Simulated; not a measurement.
# KCSN — 33S NMR of the central transition

Cell: a computed structure from the Materials Project (it need not be an observed phase), taken as it stands.

Space group Pbcm (No. 57); a = 6.5156, b = 11.1390, c = 6.4798 Å.

```
site  Wyckoff  site symmetry       x       y       z
   K       4d            ..m  0.7722  0.8869  0.2500
   C       4d            ..m  0.2516  0.9854  0.2500
   S       4d            ..m  0.9005  0.6041  0.2500
   N       4d            ..m  0.3544  0.8973  0.2500
```

One atom of each set is listed.

Level of theory: DFT, r2SCAN, plane waves and PAW, scalar-relativistic, 500 eV cutoff, Γ-centred 5×3×5 k-points, Fermi–Dirac smearing 0.02 eV.

33S has I = 3/2 and Q = -69.40 mb (Pyykkö 2018); at 35.2 T its Larmor frequency is ν₀ = 115.2 MHz. Only the quadrupole interaction is simulated: positions count from each site's isotropic chemical shift, and shift anisotropy, dipolar and J coupling are left out.

Q: Simulate the second-order pattern (static powder, Gaussian broadening 80 kHz) of site S (1 C at 1.65 Å; also 4 K at 3.23–3.35 Å).

A: The calculation gives C_Q = -38.5 MHz and η = 0.01, so ν_Q = 19.3 MHz and the centre of gravity lies at -2796 ppm (-322 kHz).

(offset (kHz), height): (-1197.2, 0), (-1148.0, 7), (-1098.9, 52), (-1049.7, 100), (-1000.6, 81), (-951.4, 59), (-902.3, 49), (-853.2, 43), (-804.0, 40), (-754.9, 37), (-705.7, 35), (-656.6, 33), (-607.4, 32), (-558.3, 31), (-509.1, 30), (-460.0, 29), (-410.8, 28), (-361.7, 28), (-312.5, 28), (-263.4, 27), (-214.2, 27), (-165.1, 27), (-115.9, 27), (-66.8, 27), (-17.6, 25), (31.5, 22), (80.7, 22), (129.8, 22), (179.0, 23), (228.1, 24), (277.3, 26), (326.4, 28), (375.6, 30), (424.7, 34), (473.8, 40), (523.0, 54), (572.1, 72), (621.3, 44), (670.4, 7), (719.6, 0)

At S V_zz points along its bond to C (within 1°).

With ν_Q/ν₀ up to 0.17, terms beyond second order are no longer negligible.

The largest force is 1.5 eV/Å, so the atoms aren't at the calculated equilibrium and relaxing them would move these values.

Hardware: 1 thread of Arm Neoverse V1 (aarch64; 8 cores open to the job, memory cap 2.5 GiB, no GPU), a shared host with a load of 0.6 a core. Wall time 1.9 min, CPU time 1.9 min, peak memory 1.7 GiB.
